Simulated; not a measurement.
An input (plane waves, PAW) for GdPt₂Si₂ that has something wrong with it:

```yaml
crystal:
  lattice:
    - [4.2470337098, 0.0, 0.0]
    - [0.0, 4.2470337098, 0.0]
    - [0.0, 0.0, 9.789156791]
  atoms:
    - { symbol: Gd, position: [0.0, 0.5, 0.7460380711], spin: 7.0 }
    - { symbol: Gd, position: [0.5, 0.0, 0.2539619289], spin: 7.0 }
    - { symbol: Si, position: [0.0, 0.0, 0.5] }
    - { symbol: Si, position: [0.5, 0.5, 0.5] }
    - { symbol: Si, position: [0.0, 0.5, 0.1313855393] }
    - { symbol: Si, position: [0.5, 0.0, 0.8686144607] }
    - { symbol: Pt, position: [0.0, 0.0, 0.0] }
    - { symbol: Pt, position: [0.5, 0.5, 0.0] }
    - { symbol: Pt, position: [0.0, 0.5, 0.3777183138] }
    - { symbol: Pt, position: [0.5, 0.0, 0.6222816862] }
basis:
  ecutwfc: 420
  ecutrho_ratio: 4
kpoints:
  mp_grid: { grid: [0, 6, 2] }
hamiltonian:
  xc: pbe
  hubbard: { sites: [{ species: Gd, l: f, u_eff: 6.0 }] }
scf:
  occupations: { method: gaussian, width: 0.05 }
  max_iter: 100
output:
  forces: true
  stress: true
magnetization:
  spin_polarized: true
```

Launched as:
```sh
dft run input.yaml --threads 4 --pin off --max-ram 8192MiB --backend cpu --events-out ev --progress --plain --runs-dir out
```

**Question.** What is wrong with it?

**Answer.** A k-mesh with a zero. Against the sound input: kpoints.mp_grid.grid: [6, 6, 2] → [0, 6, 2] (the cap on iterations is only a precaution).

What the program printed:

```
Error: invalid value for `kpoints.mp_grid.grid`: each dimension must be in 1..=255
```

The input was refused before any iteration. It ran for 0.25 s on 4 threads of AMD EPYC 7R43 64-Core Processor (Zen 3), with other jobs on the host, peak memory 0.11 GiB. The run before the change (PBE+U (U_eff = 6 eV on Gd 4f), 420 eV, 6×6×2 mesh) gave:

```tsv
run	P (GPa)	gap on the mesh (eV)	cell moment (μB)	largest force component (eV/Å)
sound	0.0	metal	14.62	0.002
```

The two runs also differ in their start: the sound one had the moments 7.83, 7.83, 0.00, 0.00, 0.00, 0.00, 0.00, 0.00, 0.00, 0.00 μB typed, and went on from the state of an earlier run.

The chain of runs began from a cell as deposited in COD, expanded in volume.

Of that run: The run wasn't fully tested for a lower electronic state.
